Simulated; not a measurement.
Stiffness of GdTl from strained cells

```xyz
2
Lattice="3.8136 0.0000 0.0000 0.0000 3.8136 0.0000 0.0000 0.0000 3.8136" Properties=species:S:1:pos:R:3 pbc="T T T"
Gd    0.0000    0.0000    0.0000
Tl    1.9068    1.9068    1.9068
```

Atoms are numbered in the order listed.

Structure from Materials Project entry mp-19966 (possibly hypothetical), not relaxed further.

Semilocal functionals without a Hubbard term describe localised f shells poorly; where the shell is localised, the real material differs.

The magnetic state is the one reached from the start moments; no search over orders was made, so it needn't be the ground state.

No spin–orbit coupling, which matters for the heavy atoms here.

These are results of DFT, LDA, all-electron LAPW, scalar-relativistic, not measurements.

The runs use a Γ-centred 10×10×10 k mesh, Fermi–Dirac smearing of 0.05 eV, basis error target 0.5 meV/atom, spin-polarised from start moments Gd1 7 μB.

The unstrained cell is at -3.73 GPa. Large strains and very small stresses are left out. Each strain is applied once, with fractional coordinates held (clamped ions), and σ below is the change of stress, positive in tension. One finite strain gives stress–strain coefficients at this pressure with an error of the order of the strain times third-order constants, a few per cent for each per cent of strain. In a metal the k mesh adds noise of tens of per cent to soft shears.

Task: With z strained by -3 % at fixed volume, the run gives σzz − σxx = -0.97 GPa and εzz − εxx = -0.0453. Which stiffness follows?

Result: C11 − C12 = (σzz − σxx)/(εzz − εxx) = 21 GPa.

Task: With xy engineering shear strain of -2 %, the run gives σxy = -0.58 GPa and γxy = 2εxy = -0.0200. Which stiffness follows?

Result: C44 (clamped ions) = σxy/γxy = 29 GPa.

Run times: 3 timed runs behind this (inputs of 2 atoms) took 1.9 to 4.9 min of wall time each, on one thread of Arm Neoverse V1 (where recorded). Some hosts were shared with other jobs. The program was a development build.
